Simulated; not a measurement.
HCl on a (100) slab of GaN (P6_3mc (No. 186)), 6 planes, outer planes GaN (top) and GaN (bottom), its top face closed with Cl (H on the anions), its bottom face closed with H, 1 a cell of 33.3 Å², relaxed and still whole (its atoms last):

```yaml
crystal:
  lattice:
    - [6.39313, 0.00000, 0.00000]
    - [0.00000, 5.20857, 0.00000]
    - [0.00000, 0.00000, 27.98099]
  atoms:
    - { symbol: Ga, position: [0.50000, 0.00081, 0.33822] }
    - { symbol: Ga, position: [0.00000, 0.00081, 0.33822] }
    - { symbol: N, position: [0.50000, 0.62419, 0.33822] }
    - { symbol: N, position: [0.00000, 0.62419, 0.33822] }
    - { symbol: Ga, position: [0.75000, 0.50081, 0.37120] }
    - { symbol: Ga, position: [0.25000, 0.50081, 0.37120] }
    - { symbol: N, position: [0.75000, 0.12419, 0.37120] }
    - { symbol: N, position: [0.25000, 0.12419, 0.37120] }
    - { symbol: Ga, position: [0.75000, 0.00081, 0.43716] }
    - { symbol: Ga, position: [0.25000, 0.00081, 0.43716] }
    - { symbol: N, position: [0.75000, 0.62419, 0.43716] }
    - { symbol: N, position: [0.25000, 0.62419, 0.43716] }
    - { symbol: Ga, position: [0.99998, 0.49934, 0.47040] }
    - { symbol: Ga, position: [0.49994, 0.49932, 0.47039] }
    - { symbol: N, position: [0.00000, 0.12310, 0.47074] }
    - { symbol: N, position: [0.50006, 0.12305, 0.47080] }
    - { symbol: Ga, position: [0.00044, 0.99770, 0.53645] }
    - { symbol: Ga, position: [0.49985, 0.99767, 0.53653] }
    - { symbol: N, position: [0.99979, 0.62383, 0.53614] }
    - { symbol: N, position: [0.50003, 0.62378, 0.53611] }
    - { symbol: Ga, position: [0.25006, 0.50563, 0.57032] }
    - { symbol: Ga, position: [0.74993, 0.50451, 0.56995] }
    - { symbol: N, position: [0.25008, 0.13075, 0.56781] }
    - { symbol: N, position: [0.75034, 0.12994, 0.56786] }
    - { symbol: H, position: [0.49999, 0.09668, 0.28466] }
    - { symbol: H, position: [0.00002, 0.09672, 0.28467] }
    - { symbol: H, position: [0.50000, 0.55739, 0.30380] }
    - { symbol: H, position: [0.00000, 0.55737, 0.30380] }
    - { symbol: Cl, position: [0.24791, 0.64804, 0.64305] }
    - { symbol: Cl, position: [0.74401, 0.64317, 0.64349] }
    - { symbol: H, position: [0.24877, 0.06067, 0.60236] }
    - { symbol: H, position: [0.75132, 0.06109, 0.60244] }
    - { symbol: Cl, position: [0.98702, 0.14595, 0.71291] }
    - { symbol: H, position: [0.91315, 0.35386, 0.69353] }
```

Method: DFT PBE+D3(BJ), scalar-relativistic, plane waves, PAW. Cutoff 420 eV; k points 3×3×1 on the computed 34-atom cell (Γ-centred); Gaussian smearing, width 0.05 eV; no spin polarisation. A dipole correction removes the field between periodic images along c.

It binds with 0.24 eV a molecule against the clean slab and the free molecule (no zero-point or thermal terms); its shortest contact is H–Cl 2.32 Å. Take first-order desorption with no barrier to adsorption, no reaction on the face and an assumed prefactor of 10^13 s⁻¹.

Question: How long does a molecule stay at 300 K?

Answer: τ = ν⁻¹·exp(E/k_BT) with k_BT = 0.0259 eV: E/k_BT = 9.3, so τ ≈ 1×10^-9 s. At about one hit a site a second (10⁻⁶ mbar) the coverage is near τ × 1 s⁻¹, so a layer needs roughly 9×10^2 mbar.

Question: Where does its peak lie in a desorption experiment heated at 5 K/s?

Answer: The peak obeys E/(k_B·T_p²) = (ν/β)·exp(−E/k_BT_p). Solving gives T_p ≈ 94 K (E/k_BT_p = 29.5). An error of 0.1 eV in E moves it by about 39 K, and larger molecules have larger prefactors, which lowers it.

Question: Is this physisorption or chemisorption?

Answer: The tightest contact, H–Cl 2.32 Å, is 1.75 times the sum of covalent radii, and deformation and lateral interaction add up to -0.01 eV; under 0.01 e cross the plane between them. This is physisorption.

Wall time of the runs, where recorded: PBE+D3(BJ) cell relaxation (4 atoms), 4.7 s on 8 threads; PBE+D3(BJ) single point (3 runs, 2 to 34 atoms), 0.94 to 11 s each on 4 threads; PBE+D3(BJ) relaxation (4 runs, 2 to 34 atoms), 32 s to 4 min each on 1 to 4 threads. They ran on AMD EPYC 9R45 (Zen 5) or Intel Xeon 6975P-C (Granite Rapids), where recorded. Launch command of the longest: `dft run input.yaml --threads 4 --pin off --max-ram 10240MiB --backend cpu --events-out ev --progress --plain --runs-dir out`. Each time covers all that its run computed. Some hosts were shared with other jobs. The program was a development build.
